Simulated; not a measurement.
Crystal: NaCrO2.

```
Cr Na O
1.0
     1.49540    0.86337    5.25411
    -1.49540    0.86337    5.25411
     0.00000   -1.72674    5.25411
Cr Na O
1 1 2
Direct
  0.00000 0.00000 0.00000
  0.50000 0.50000 0.50000
  0.73280 0.73280 0.73280
  0.26720 0.26720 0.26720
```

The cell is a database's computed one.

Base run:

- Program: an electronic-structure code
- Functional: LDA
- Potentials or basis: built-in PAW
- Cutoff: 420 eV (not typed: the program's choice for these potentials)
- k mesh: 10 × 10 × 10
- Occupations: fermi-dirac, width 0.05 eV
- Spin: collinear spin, ferromagnetic start
- Starting moments: [3.0, 0.0, 0.0, 0.0] μB

Its results: band gap on the k mesh 0.86 eV, indirect (least direct gap 1.05 eV); pressure -8.4 GPa; net moment 3.00 μB per cell; site moments Cr +2.42; Na +0.00; O +0.03 μB; largest force 0.539 eV/Å.

Problem. After a change of settings the same cell gave: band gap on the k mesh 1.24 eV, indirect (least direct gap 1.47 eV); pressure 8.8 GPa; net moment 3.00 μB per cell; site moments Cr +2.42; Na +0.00; O +0.04 μB; largest force 0.193 eV/Å. Which change was it?
A. functional from LDA to r2SCAN; cutoff from 420 eV (not typed: the program's choice for these potentials) to 500 eV (not typed: the program's choice for these potentials)
B. functional from LDA to PBE; occupations from fermi-dirac, width 0.05 eV to gaussian, width 0.017 eV
C. functional from LDA to BLYP

Solution. C.

BLYP binds less tightly than LDA, so the same cell stands under more pressure.

Caveats: a cell with one magnetic atom can't hold antiferromagnetic order, which such compounds often take; the PAW data sets come from PBE, with cores solved anew for the run's functional, which leaves a small shift of forces and pressure.

Wall-clock times with 4 atoms in the input: LDA band structure, 5.7 s; PBE single point (9 runs), 6.6 to 28 s each; BLYP band structure, 13 s; r2SCAN band structure, 27 s. They ran on 2 threads of various AMD EPYC, Arm Neoverse and Intel Xeon processors. Launch command: `dft run input.yaml --threads 2 --pin off --max-ram 5632MiB --backend cpu --events-out ev --progress --plain --runs-dir out`. This isn't a like-for-like benchmark. The hosts were shared with other jobs. The program was a development build.
